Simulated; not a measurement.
How much does the functional matter for the cell of LiO2?

The starting cell is an entry of the Crystallography Open Database (1991):

```
Li O
1.0
     0.00000    2.34450    2.34450
     2.34450    0.00000    2.34450
     2.34450    2.34450    0.00000
Li O
1 2
Direct
  0.00000 0.00000 0.00000
  0.25000 0.25000 0.25000
  0.75000 0.75000 0.75000
```

Atoms and cell were relaxed at zero pressure with plane-wave PAW DFT (one set of PAW datasets, made under PBE, for all functionals; 420 eV; 12×12×12 Γ-centred mesh, fermi-dirac occupations of width 0.100 eV; no spin polarisation, no spin-orbit coupling, no dispersion correction), keeping the symmetry (Fm-3m, No. 225).

**Question.** How do the functionals compare with each other and with the entry?

**Answer.** The relaxed conventional cells:

```
functional  a (Å)  volume (Å³/atom)  formation energy (eV/atom)
       LDA  4.473              7.46                      -0.255
    PBEsol  4.554              7.87                      -0.001
       PBE  4.641              8.33                       0.050
 the entry  4.689              8.59                           –
```

LDA gives the smallest volume and PBE the largest, 11.7 % more, the usual order, since LDA overbinds and PBE's gradient terms loosen the lattice. Against the entry's volume: LDA -13.2 %, PBEsol -8.4 %, PBE -3.0 %. No verdict is drawn from this: the entry lies outside the span from LDA to PBE, so the entry may be off as well as the functionals. The formation energies span 0.30 eV an atom, lowest under LDA.

Caveats: each relaxation keeps the start's symmetry, so a distorted cell may lie lower; computed cells are at 0 K with fixed nuclei, while the entry holds thermal expansion, often some tenths of a per cent in volume and more in soft crystals; the relaxed cell lies far from the entry, by an error of the functional or of the entry; formation energies are at zero smearing against the elements' usual phases under the same functional, gases as free molecules, uncorrected.

Cost: 4 timed runs behind this (inputs of 3 atoms) took 5 to 7.2 s of wall time each, on 2 threads of Intel Xeon Platinum 8375C (Ice Lake). Launch command: `dft run input.yaml --threads 2 --pin off --max-ram 5632MiB --backend cpu --events-out ev --progress --plain --runs-dir out`. The hosts were shared, and the program was a development build.
